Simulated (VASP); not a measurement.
# TaSe2 (P-3m1) in VASP: notebook

Aim: see how the results for TaSe2 move with the level of theory and the settings. Levels: TPSS, revTPSS, MS2. Tasks: band structure.

Everything below comes from runs of VASP 6.6.1. Logs are shortened: lines on timing, memory, paths and dates and some standing lists are left out, and cuts for length are marked.

## 1. Starting point

It takes space group P-3m1 (No. 164, trigonal). Conventional cell: a = 3.510 Å, b = 3.510 Å, c = 6.600 Å, α = 90.00°, β = 90.00°, γ = 120.00°. Ta (site symmetry -3m) is surrounded by 6 Se at 2.60 Å. Around Se (site symmetry 3m) lie 3 Ta at 2.60 Å.

The cell is a database's computed one.

## 2. Band structure, TPSS

The input, INCAR:

```
SYSTEM = TaSe2
PREC = Accurate
ENCUT = 520
EDIFF = 1E-6
ISMEAR = -1
SIGMA = 0.05
LREAL = .False.
LASPH = .True.
NELM = 60
ALGO = Normal
ISIF = 2
LWAVE = .False.
LCHARG = .False.
LMAXMIX = 4
METAGGA = TPSS
LMIXTAU = .True.
NBANDS = 18
```

The input, KPOINTS:

```
regular mesh
0
Gamma
  9 9 4
  0 0 0
```

The input, POSCAR:

```
TaSe2
1.0
    3.5098476785      0.0000000000      0.0000000000
   -1.7549238393      3.0396172530      0.0000000000
    0.0000000000      0.0000000000      6.5995988500
Ta Se
1 2
Direct
    0.0000000000      0.0000000000      0.0000000000
    0.3333333333      0.6666666667      0.2466072700
    0.6666666667      0.3333333333      0.7533927300
```

The input, KPOINTS_OPT:

```
path GMKGALHA,LM,KH
20
line-mode
reciprocal
 0.0000000000  0.0000000000  0.0000000000  G
 0.5000000000  0.0000000000  0.0000000000  M

 0.5000000000  0.0000000000  0.0000000000  M
 0.3333333333  0.3333333333  0.0000000000  K

 0.3333333333  0.3333333333  0.0000000000  K
 0.0000000000  0.0000000000  0.0000000000  G

 0.0000000000  0.0000000000  0.0000000000  G
 0.0000000000  0.0000000000  0.5000000000  A

 0.0000000000  0.0000000000  0.5000000000  A
 0.5000000000  0.0000000000  0.5000000000  L

 0.5000000000  0.0000000000  0.5000000000  L
 0.3333333333  0.3333333333  0.5000000000  H

 0.3333333333  0.3333333333  0.5000000000  H
 0.0000000000  0.0000000000  0.5000000000  A

 0.5000000000  0.0000000000  0.5000000000  L
 0.5000000000  0.0000000000  0.0000000000  M

 0.3333333333  0.3333333333  0.0000000000  K
 0.3333333333  0.3333333333  0.5000000000  H
```

Potentials or basis: VASP PAW PBE potentials, release 64 (Ta_pv, Se).

Command:

```sh
cat potpaw_PBE.64/Ta_pv/POTCAR potpaw_PBE.64/Se/POTCAR > POTCAR
mpirun -np 1 vasp_std > vasp.out
```

OUTCAR:

```text
SYSTEM = TaSe2
   PREC = Accurate
   ENCUT = 520
   EDIFF = 1E-6
   ISMEAR = -1
   LREAL = .False.
   LASPH = .True.
   NELM = 60
   ISIF = 2
   METAGGA = TPSS

 ion  position               nearest neighbor table
   1  0.000  0.000  0.000-   2 2.60   3 2.60   3 2.60   2 2.60   3 2.60   2 2.60
   2  0.333  0.667  0.247-   1 2.60   1 2.60   1 2.60
   3  0.667  0.333  0.753-   1 2.60   1 2.60   1 2.60

  LATTYP: Found a hexagonal cell.
 ALAT       =     3.5098476785
 C/A-ratio  =     1.8803091913

  Lattice vectors:

 A1 = (   3.5098476785,   0.0000000000,   0.0000000000)
 A2 = (  -1.7549238393,   3.0396172530,   0.0000000000)
 A3 = (   0.0000000000,   0.0000000000,   6.5995988500)

Analysis of symmetry for initial positions (statically):
=====================================================================
 Subroutine PRICEL returns:
 Original cell was already a primitive cell.

 Routine SETGRP: Setting up the symmetry group for a
 hexagonal supercell.

 Subroutine GETGRP returns: Found 12 space group operations
 (whereof 12 operations were pure point group operations)
 out of a pool of 24 trial point group operations.

The static configuration has the point symmetry D_3d.

Analysis of symmetry for dynamics (positions and initial velocities):
=====================================================================
 Subroutine PRICEL returns:
 Original cell was already a primitive cell.

 Routine SETGRP: Setting up the symmetry group for a
 hexagonal supercell.

 Subroutine GETGRP returns: Found 12 space group operations
 (whereof 12 operations were pure point group operations)
 out of a pool of 24 trial point group operations.

The dynamic configuration has the point symmetry D_3d.

 Subroutine INISYM returns: Found 12 space group operations
 (whereof 12 operations are pure point group operations),
 and found     1 'primitive' translations

----------------------------------------------------------------------------------------

                                     Primitive cell

  volume of cell :      70.4084

  direct lattice vectors                    reciprocal lattice vectors
     3.509847678  0.000000000  0.000000000     0.284912649  0.164494395  0.000000000
    -1.754923839  3.039617253  0.000000000     0.000000000  0.328988789  0.000000000
     0.000000000  0.000000000  6.599598850     0.000000000  0.000000000  0.151524361

  length of vectors
     3.509847678  3.509847679  6.599598850     0.328988789  0.328988789  0.151524361

  position of ions in fractional coordinates (direct lattice)
     0.000000000  0.000000000  0.000000000
     0.333333333  0.666666667  0.246607270
     0.666666667  0.333333333  0.753392730

  ion indices of the primitive-cell ions
   primitive index   ion index
                 1           1
                 2           2
                 3           3

----------------------------------------------------------------------------------------

 KPOINTS: regular mesh

Automatic generation of k-mesh.
 Grid dimensions read from file:
 generate k-points for:    9    9    4

 Generating k-lattice:

  Cartesian coordinates                     Fractional coordinates (reciprocal lattice)
     0.031656961  0.018277155  0.000000000     0.111111111  0.000000000  0.000000000
     0.000000000  0.036554310  0.000000000     0.000000000  0.111111111  0.000000000
     0.000000000  0.000000000  0.037881090     0.000000000  0.000000000  0.250000000

  Length of vectors
     0.036554310  0.036554310  0.037881090

  Shift w.r.t. Gamma in fractional coordinates (k-lattice)
     0.000000000  0.000000000  0.000000000

 Subroutine IBZKPT returns following result:
 ===========================================

 Found     43 irreducible k-points:

 Following reciprocal coordinates:
            Coordinates               Weight
  0.000000  0.000000  0.000000      1.000000
  0.111111  0.000000  0.000000      6.000000
  0.222222  0.000000  0.000000      6.000000
  0.333333  0.000000  0.000000      6.000000
  0.444444  0.000000  0.000000      6.000000
[... 42 lines left out ...]
  free energy    TOTEN  =       -39.17099126 eV

  energy without entropy =      -39.15426720  energy(sigma->0) =      -39.16262923

 E-fermi :   4.0285     XC(G=0): -10.0724

 val. band max:        4.0275796643   @ k =   0.3333   0.1111   0.2500
 cond. band min:       4.0458816111   @ k =   0.1111   0.1111   0.0000
 fundamental gap:      0.0183019468
 Fermi energy:         4.0285471830

 k-point     1 :       0.0000    0.0000    0.0000
  band No.  band energies     occupation
      1     -31.6310      2.00000
      2     -31.6310      2.00000
      3     -31.5937      2.00000
      4     -10.8077      2.00000
      5      -9.4464      2.00000
      6      -2.3670      2.00000
[... 10 lines left out ...]
     17       8.4864      0.00000
     18       9.2711      0.00000

 k-point     2 :       0.1111    0.0000    0.0000
  band No.  band energies     occupation
      1     -31.6513      2.00000
      2     -31.6357      2.00000
      3     -31.5895      2.00000
      4     -10.6500      2.00000
      5      -9.4116      2.00000
      6      -2.1551      2.00000
[... 10 lines left out ...]
     17       9.3307      0.00000
     18      10.2910      0.00000

 k-point     3 :       0.2222    0.0000    0.0000
  band No.  band energies     occupation
      1     -31.7024      2.00000
      2     -31.6476      2.00000
      3     -31.5790      2.00000
      4     -10.2201      2.00000
      5      -9.3182      2.00000
      6      -1.5850      2.00000
[... 10 lines left out ...]
     17      10.5557      0.00000
     18      11.0639      0.00000

 k-point     4 :       0.3333    0.0000    0.0000
  band No.  band energies     occupation
      1     -31.7598      2.00000
      2     -31.6610      2.00000
      3     -31.5669      2.00000
      4      -9.6741      2.00000
      5      -9.1813      2.00000
      6      -1.4157      2.00000
[... 375 lines left out ...]
      4     -10.2860      2.00000
      5      -9.4477      2.00000
      6      -1.4742      2.00000
[... 10 lines left out ...]
     17      10.6630      0.00000
     18      11.5318      0.00000

 k-point    23 :       0.2222    0.1111    0.2500
  band No.  band energies     occupation
      1     -31.7351      2.00000
      2     -31.6628      2.00000
      3     -31.5708      2.00000
      4      -9.7797      2.00000
      5      -9.3308      2.00000
      6      -0.9145      2.00000
[... 10 lines left out ...]
     17      10.9599      0.00000
     18      11.2787      0.00000

 k-point    24 :      -0.1111    0.3333    0.2500
  band No.  band energies     occupation
      1     -31.7351      2.00000
      2     -31.6628      2.00000
      3     -31.5708      2.00000
      4      -9.8131      2.00000
      5      -9.2878      2.00000
      6      -1.2177      2.00000
[... 10 lines left out ...]
     17      10.0882      0.00000
     18      11.3792      0.00000

 [... further k-points ...]

------------------------ aborting loop because EDIFF is reached ----------------------------------------

  FORCE on cell =-STRESS in cart. coord.  units (eV):
  Direction    XX          YY          ZZ          XY          YZ          ZX
  --------------------------------------------------------------------------------------
  -------------------------------------------------------------------------------------
  Total       -0.2042969     -0.2042969      1.0598038      0.0000000      0.0000000      0.0000000
  in kB       -4.6488728     -4.6488728     24.1163370      0.0000000      0.0000000      0.0000000
  external PRESSURE =       4.9395305 kB  Pullay stress =       0.0000000 kB

 VOLUME and BASIS-vectors are now :
 -----------------------------------------------------------------------------
  energy-cutoff  :      520.00
  volume of cell :       70.41
      direct lattice vectors                 reciprocal lattice vectors
     3.509847678  0.000000000  0.000000000     0.284912649  0.164494395  0.000000000
    -1.754923839  3.039617253  0.000000000     0.000000000  0.328988789  0.000000000
     0.000000000  0.000000000  6.599598850     0.000000000  0.000000000  0.151524361

 POSITION                                       TOTAL-FORCE (eV/Angst)
 -----------------------------------------------------------------------------------
      0.00000      0.00000      0.00000        -0.000000      0.000000     -0.000000
     -0.00000      2.02641      1.62751        -0.000000     -0.000000      0.315959
      1.75492      1.01321      4.97209         0.000000      0.000000     -0.315959
 -----------------------------------------------------------------------------------
    total drift:                               -0.000000      0.000000      0.000000

  FREE ENERGIE OF THE ION-ELECTRON SYSTEM (eV)
  ---------------------------------------------------
  free  energy   TOTEN  =       -39.1709912573 eV

  energy  without entropy=      -39.1542672008  energy(sigma->0) =      -39.16262923
```

Wall time 7.2 min (1 thread of Intel Xeon Platinum 8488C (Sapphire Rapids), shared host); peak memory 0.24 GiB.

What came out:

| Quantity | Value |
| --- | --- |
| Free energy | -39.1710 eV |
| Pressure | 0.5 GPa |
| Largest force | 0.316 eV/Å |
| Band gap along the path | none (metal or under the smearing width) |

Forces on the atoms (eV/Å):
```
Ta   0.000  0.000  0.000
Se   0.000  0.000  0.316
Se   0.000  0.000 -0.316
```

Stress tensor (GPa, compression positive):
```
-0.46  0.00  0.00
 0.00 -0.46  0.00
 0.00  0.00  2.41
```

Levels at the corners of the path, in eV from the Fermi level:
```
point  band 8  band 9  band 10  band 11  band 12  band 13  band 14  band 15
    Γ   -3.26   -1.34    -0.16    -0.16    -0.02     0.16     0.16     3.94
    M   -4.01   -3.33    -3.07    -1.70    -0.86     2.08     2.58     3.84
    M   -4.01   -3.33    -3.07    -1.70    -0.86     2.08     2.58     3.84
    K   -4.92   -3.43    -3.43    -3.15     1.24     1.77     1.77     3.67
    K   -4.92   -3.43    -3.43    -3.15     1.24     1.77     1.77     3.67
    Γ   -3.26   -1.34    -0.16    -0.16    -0.02     0.16     0.16     3.94
    Γ   -3.26   -1.34    -0.16    -0.16    -0.02     0.16     0.16     3.94
    A   -3.24   -3.20    -0.25    -0.25     0.15     0.15     0.74     4.16
    A   -3.24   -3.20    -0.25    -0.25     0.15     0.15     0.74     4.16
    L   -3.99   -3.42    -2.21    -1.52    -1.16     2.08     2.58     4.17
    L   -3.99   -3.42    -2.21    -1.52    -1.16     2.08     2.58     4.17
    H   -4.98   -3.52    -3.26    -3.26     1.26     1.26     1.26     4.52
    H   -4.98   -3.52    -3.26    -3.26     1.26     1.26     1.26     4.52
    A   -3.24   -3.20    -0.25    -0.25     0.15     0.15     0.74     4.16
    L   -3.99   -3.42    -2.21    -1.52    -1.16     2.08     2.58     4.17
    M   -4.01   -3.33    -3.07    -1.70    -0.86     2.08     2.58     3.84
    K   -4.92   -3.43    -3.43    -3.15     1.24     1.77     1.77     3.67
    H   -4.98   -3.52    -3.26    -3.26     1.26     1.26     1.26     4.52
```

Caveat: the PAW data sets were made with another functional, which shifts forces and pressure a little; spin-orbit coupling is left out, which moves the levels of the heavy elements; this functional lacks dispersion, which binds the layers, so the pressure and a relaxed spacing across them are unreliable.

## 3. Band structure, revTPSS

The input, INCAR:

```
PREC     = Accurate       # precision mode
ENCUT    = 520            # plane-wave cutoff, eV
EDIFF    = 1E-6           # SCF threshold, eV
ISMEAR   = -1             # smearing method
SIGMA    = 0.05           # smearing width, eV
LREAL    = False          # projectors in reciprocal space
LASPH    = True           # aspherical terms in the spheres
NELM     = 60             # most SCF steps
ALGO     = Normal         # electronic algorithm
ISIF     = 2              # what is computed and relaxed
LWAVE    = False          # write WAVECAR
LCHARG   = False          # write CHGCAR
LMAXMIX  = 4              # l up to which the mixer works
METAGGA  = RTPSS          # meta-GGA
LMIXTAU  = True         
NBANDS   = 18             # bands
```

The input, KPOINTS:

```
Automatic mesh
0
Gamma
  9 9 4
```

POSCAR is that of step 2.

KPOINTS_OPT is that of step 2.

Potentials or basis: VASP PAW PBE potentials, release 64 (Ta_pv, Se).

Command:

```sh
cat potpaw_PBE.64/Ta_pv/POTCAR potpaw_PBE.64/Se/POTCAR > POTCAR
mpirun -np 1 vasp_std > vasp.out
```

Run time: 8.1 min. Hardware: 1 thread of Intel Xeon Platinum 8488C (Sapphire Rapids), shared host; peak memory 0.25 GiB.

Results (log left out):

- Free energy: 31.1895 eV
- Pressure: -1.3 GPa
- Largest force: 0.192 eV/Å
- Band gap along the path: none (metal or under the smearing width)

Forces on the atoms (eV/Å):
```
Ta   0.000  0.000  0.000
Se   0.000  0.000  0.192
Se   0.000  0.000 -0.192
```

Stress tensor (GPa, compression positive):
```
-2.38  0.00  0.00
 0.00 -2.38  0.00
 0.00  0.00  0.96
```

Levels at the corners of the path, in eV from the Fermi level:
| point | band 8 | band 9 | band 10 | band 11 | band 12 | band 13 | band 14 | band 15 |
| --- | --- | --- | --- | --- | --- | --- | --- | --- |
| Γ | -3.25 | -1.34 | -0.14 | -0.14 | -0.03 | 0.16 | 0.16 | 3.96 |
| M | -4.02 | -3.32 | -3.09 | -1.69 | -0.86 | 2.09 | 2.59 | 3.81 |
| M | -4.02 | -3.32 | -3.09 | -1.69 | -0.86 | 2.09 | 2.59 | 3.81 |
| K | -4.93 | -3.45 | -3.45 | -3.15 | 1.23 | 1.78 | 1.78 | 3.69 |
| K | -4.93 | -3.45 | -3.45 | -3.15 | 1.23 | 1.78 | 1.78 | 3.69 |
| Γ | -3.25 | -1.34 | -0.14 | -0.14 | -0.03 | 0.16 | 0.16 | 3.96 |
| Γ | -3.25 | -1.34 | -0.14 | -0.14 | -0.03 | 0.16 | 0.16 | 3.96 |
| A | -3.23 | -3.21 | -0.23 | -0.23 | 0.15 | 0.15 | 0.75 | 4.18 |
| A | -3.23 | -3.21 | -0.23 | -0.23 | 0.15 | 0.15 | 0.75 | 4.18 |
| L | -4.00 | -3.41 | -2.22 | -1.51 | -1.17 | 2.09 | 2.59 | 4.19 |
| L | -4.00 | -3.41 | -2.22 | -1.51 | -1.17 | 2.09 | 2.59 | 4.19 |
| H | -4.99 | -3.53 | -3.26 | -3.26 | 1.26 | 1.26 | 1.26 | 4.54 |
| H | -4.99 | -3.53 | -3.26 | -3.26 | 1.26 | 1.26 | 1.26 | 4.54 |
| A | -3.23 | -3.21 | -0.23 | -0.23 | 0.15 | 0.15 | 0.75 | 4.18 |
| L | -4.00 | -3.41 | -2.22 | -1.51 | -1.17 | 2.09 | 2.59 | 4.19 |
| M | -4.02 | -3.32 | -3.09 | -1.69 | -0.86 | 2.09 | 2.59 | 3.81 |
| K | -4.93 | -3.45 | -3.45 | -3.15 | 1.23 | 1.78 | 1.78 | 3.69 |
| H | -4.99 | -3.53 | -3.26 | -3.26 | 1.26 | 1.26 | 1.26 | 4.54 |

Caveat: the PAW data sets were made with another functional, which shifts forces and pressure a little; spin-orbit coupling is left out, which moves the levels of the heavy elements; this functional lacks dispersion, which binds the layers, so the pressure and a relaxed spacing across them are unreliable.

## 4. Band structure, MS2

The input, INCAR:

```
PREC = Accurate
ENCUT = 520
EDIFF = 1E-6
ISMEAR = -1
SIGMA = 0.05
LREAL = F
LASPH = T
NELM = 80
ALGO = Normal
ISIF = 2
LWAVE = F
LCHARG = F
LMAXMIX = 4
METAGGA = MS2
LMIXTAU = T
```

The input, KPOINTS:

```
regular mesh
0
Gamma
  9 9 4
```

POSCAR is that of step 3.

KPOINTS_OPT is that of step 3.

Command:

```sh
cat potpaw_PBE.64/Ta_pv/POTCAR potpaw_PBE.64/Se/POTCAR > POTCAR
mpirun -np 1 vasp_std > vasp.out
```

Wall time 7.6 min (1 thread of Intel Xeon Platinum 8488C (Sapphire Rapids), shared host); peak memory 0.24 GiB.

Results (log left out):

```
Free energy             : -6.3783 eV
Pressure                : -1.7 GPa
Largest force           : 0.004 eV/Å
Band gap along the path : none (metal or under the smearing width)
```

Forces in eV/Å, atoms in the order of the input:
```
Ta   0.000  0.000  0.000
Se   0.000  0.000  0.004
Se   0.000  0.000 -0.004
```

Stress tensor (GPa, compression positive):
```
-2.43  0.00  0.00
 0.00 -2.43  0.00
 0.00  0.00 -0.15
```

Levels at the corners of the path, in eV from the Fermi level:
```tsv
point	band 7	band 8	band 9	band 10	band 11	band 12	band 13	band 14	band 15
Γ	-3.32	-3.32	-1.41	-0.18	-0.18	-0.02	0.16	0.16	4.06
M	-4.57	-4.07	-3.40	-3.14	-1.73	-0.88	2.11	2.60	3.89
M	-4.57	-4.07	-3.40	-3.14	-1.73	-0.88	2.11	2.60	3.89
K	-4.94	-4.94	-3.51	-3.51	-3.19	1.25	1.78	1.78	3.79
K	-4.94	-4.94	-3.51	-3.51	-3.19	1.25	1.78	1.78	3.79
Γ	-3.32	-3.32	-1.41	-0.18	-0.18	-0.02	0.16	0.16	4.06
Γ	-3.32	-3.32	-1.41	-0.18	-0.18	-0.02	0.16	0.16	4.06
A	-3.30	-3.30	-3.25	-0.26	-0.26	0.15	0.15	0.73	4.28
A	-3.30	-3.30	-3.25	-0.26	-0.26	0.15	0.15	0.73	4.28
L	-4.96	-4.06	-3.48	-2.28	-1.55	-1.16	2.10	2.60	4.29
L	-4.96	-4.06	-3.48	-2.28	-1.55	-1.16	2.10	2.60	4.30
H	-5.00	-5.00	-3.56	-3.34	-3.34	1.28	1.29	1.29	4.62
H	-5.00	-5.00	-3.56	-3.34	-3.34	1.28	1.29	1.29	4.62
A	-3.30	-3.30	-3.25	-0.26	-0.26	0.15	0.15	0.73	4.28
L	-4.96	-4.06	-3.48	-2.28	-1.55	-1.16	2.10	2.60	4.31
M	-4.57	-4.07	-3.40	-3.14	-1.73	-0.88	2.11	2.60	3.89
K	-4.94	-4.94	-3.51	-3.51	-3.19	1.25	1.78	1.78	3.79
H	-5.00	-5.00	-3.56	-3.34	-3.34	1.28	1.29	1.29	4.62
```

Caveat: the PAW data sets were made with another functional, which shifts forces and pressure a little; spin-orbit coupling is left out, which moves the levels of the heavy elements.

## 5. The runs side by side

| level | pressure (GPa) | largest force (eV/Å) |
| --- | --- | --- |
| TPSS | 0.5 | 0.32 |
| revTPSS | -1.3 | 0.19 |
| MS2 | -1.7 | - |

Alike in all rows: task band structure; potentials or basis VASP PAW PBE potentials, release 64 (Ta_pv, Se); no spin polarisation; cell as given; k mesh 9 × 9 × 4; cutoff (eV) 520; smearing fermi-dirac 0.05 eV.

The pressure there spans -1.7 GPa (MS2) to 0.5 GPa (TPSS); a positive pressure means that this level wants a larger cell, a negative one a smaller.

Caveats: the PAW data sets were made with another functional, which shifts forces and pressure a little; spin-orbit coupling is left out, which moves the levels of the heavy elements; this functional lacks dispersion, which binds the layers, so the pressure and a relaxed spacing across them are unreliable (some runs).

Total energies depend on the potentials used, so only differences within one code and one set of settings carry meaning.
